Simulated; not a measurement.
# Si3N4 with Al replacing Si: Gradients around a point defect

Defect: Al replacing Si, cell charge -1, 42 atoms; a supercell of Si3N4 (space group P6_3/m) built from a structure deposited in the COD, with the ions relaxed around the defect (PBE).

Space group Pm (No. 6); a = 7.6170, b = 8.7402, c = 7.6170 Å, β = 120.00°.

| site | Wyckoff | site symmetry | x | y | z |
| --- | --- | --- | --- | --- | --- |
| Al | 1b | m | 0.5925 | 0.5000 | 0.8286 |
| Si2 | 2c | 1 | 0.5974 | 0.1660 | 0.8285 |
| Si4 | 2c | 1 | 0.7676 | 0.3345 | 0.5937 |
| Si5 | 1a | m | 0.7678 | 0.0000 | 0.5931 |
| Si7 | 1b | m | 0.1712 | 0.5000 | 0.7645 |
| Si8 | 2c | 1 | 0.1749 | 0.1666 | 0.7673 |
| Si10 | 2c | 1 | 0.4067 | 0.3334 | 0.1735 |
| Si11 | 1a | m | 0.4065 | 0.0000 | 0.1739 |
| Si13 | 1b | m | 0.2270 | 0.5000 | 0.4040 |
| Si14 | 2c | 1 | 0.2343 | 0.1669 | 0.4082 |
| Si16 | 2c | 1 | 0.8247 | 0.3311 | 0.2309 |
| Si17 | 1a | m | 0.8284 | 0.0000 | 0.2332 |
| N19 | 1b | m | 0.3189 | 0.5000 | 0.6571 |
| N20 | 2c | 1 | 0.3360 | 0.1649 | 0.6683 |
| N22 | 2c | 1 | 0.6663 | 0.3312 | 0.3332 |
| N23 | 1a | m | 0.6671 | 0.0000 | 0.3323 |
| N25 | 1b | m | 0.7040 | 0.5000 | 0.6646 |
| N26 | 2c | 1 | 0.6988 | 0.1661 | 0.6677 |
| N28 | 2c | 1 | 0.0297 | 0.3315 | 0.7017 |
| N29 | 1a | m | 0.0304 | 0.0000 | 0.7007 |
| N31 | 1b | m | 0.3294 | 0.5000 | 0.0286 |
| N32 | 2c | 1 | 0.3285 | 0.1660 | 0.0297 |
| N34 | 2c | 1 | 0.2972 | 0.3333 | 0.3267 |
| N35 | 1a | m | 0.3007 | 0.0000 | 0.3299 |
| N37 | 1b | m | 0.9643 | 0.5000 | 0.2928 |
| N38 | 2c | 1 | 0.9738 | 0.1657 | 0.3069 |
| N40 | 2c | 1 | 0.6722 | 0.3233 | 0.9763 |
| N41 | 1a | m | 0.6754 | 0.0000 | 0.9713 |

One atom of each set is listed; the run and its k-mesh use a cell of 42 atoms with edges of 7.62, 7.62, 8.74 Å.

Level of theory: DFT, PBE, plane waves and PAW (field gradients read without the response of the frozen cores, which leaves them typically 4 to 6 % off), scalar-relativistic, 420 eV cutoff, Γ-centred 4×4×3 k-points, Fermi–Dirac smearing 0.01 eV, cell charge -1.

Conventions: |V_zz| ≥ |V_yy| ≥ |V_xx|, η = (V_xx − V_yy)/V_zz, C_Q = eQV_zz/h.

Moments used: Q(27Al) = 146.6 mb; Q(14N) = 20.44 mb. A dash for C_Q marks nuclei without such a moment.

Task: What gradients do the nuclei at and around the defect feel?

Result: The run is not spin-polarised.

```json
{"site": "Al", "atoms alike": "1", "distance (Å)": "0.00", "to the next image (Å)": "7.62", "V_zz (10²¹ V/m²)": "0.83", "η": "0.38", "C_Q (MHz)": "2.95"}
{"site": "N19", "atoms alike": "1", "distance (Å)": "1.82", "to the next image (Å)": "5.96", "V_zz (10²¹ V/m²)": "-3.62", "η": "0.92", "C_Q (MHz)": "-1.79"}
{"site": "N40", "atoms alike": "2", "distance (Å)": "1.83", "to the next image (Å)": "6.94", "V_zz (10²¹ V/m²)": "-3.43", "η": "0.79", "C_Q (MHz)": "-1.69"}
{"site": "N25", "atoms alike": "1", "distance (Å)": "1.83", "to the next image (Å)": "5.99", "V_zz (10²¹ V/m²)": "-3.92", "η": "0.85", "C_Q (MHz)": "-1.94"}
{"site": "Si2", "atoms alike": "2", "distance (Å)": "2.92", "to the next image (Å)": "5.82", "V_zz (10²¹ V/m²)": "-1.74", "η": "0.62", "C_Q (MHz)": "–"}
{"site": "Si7", "atoms alike": "1", "distance (Å)": "3.00", "to the next image (Å)": "4.67", "V_zz (10²¹ V/m²)": "2.09", "η": "0.96", "C_Q (MHz)": "–"}
{"site": "Si13", "atoms alike": "1", "distance (Å)": "3.03", "to the next image (Å)": "4.62", "V_zz (10²¹ V/m²)": "-2.00", "η": "0.34", "C_Q (MHz)": "–"}
{"site": "Si16", "atoms alike": "2", "distance (Å)": "3.05", "to the next image (Å)": "5.52", "V_zz (10²¹ V/m²)": "-1.03", "η": "0.60", "C_Q (MHz)": "–"}
{"site": "N31", "atoms alike": "1", "distance (Å)": "3.06", "to the next image (Å)": "5.03", "V_zz (10²¹ V/m²)": "-5.26", "η": "0.08", "C_Q (MHz)": "-2.60"}
{"site": "Si11", "atoms alike": "1", "distance (Å)": "5.63", "to the next image (Å)": "5.63", "V_zz (10²¹ V/m²)": "0.93", "η": "0.24", "C_Q (MHz)": "–"}
{"site": "N29", "atoms alike": "1", "distance (Å)": "5.85", "to the next image (Å)": "5.85", "V_zz (10²¹ V/m²)": "-5.22", "η": "0.04", "C_Q (MHz)": "-2.58"}
```

The nearest sites are listed, then the nearest (where missing) and the farthest of each element: 11 of 28 sites, with |V_zz| up to 5.32 on the others.

In the pure host the sites of N and Si aren't cubic and carry a gradient already, which isn't given here, so their values aren't the defect's effect alone.

The impurity has 4 N at 1.82–1.83 Å.

The defect repeats with the cell of 42 atoms, so it feels its images. Si11 and N29 lie about as near to a second image as to the first, so V_zz and η there (zeros too) aren't those beside a lone defect. The relaxation keeps the site symmetry m of the start, so the impurity can move only within its mirror plane; a start off the site could end lower. A uniform background compensates the cell's charge. Where η is near 1 the sign of V_zz means little.

Time and hardware: the run behind this (42 atoms in its input) took 3 min (wall time) on 4 threads of Arm Neoverse V1, with a peak memory of 2.2 GiB. The command was `dft run input.yaml --threads 4 --pin off --max-ram 8192MiB --backend cpu --events-out ev --progress --plain --runs-dir out`. The machine was shared with other jobs. The program was a development build.
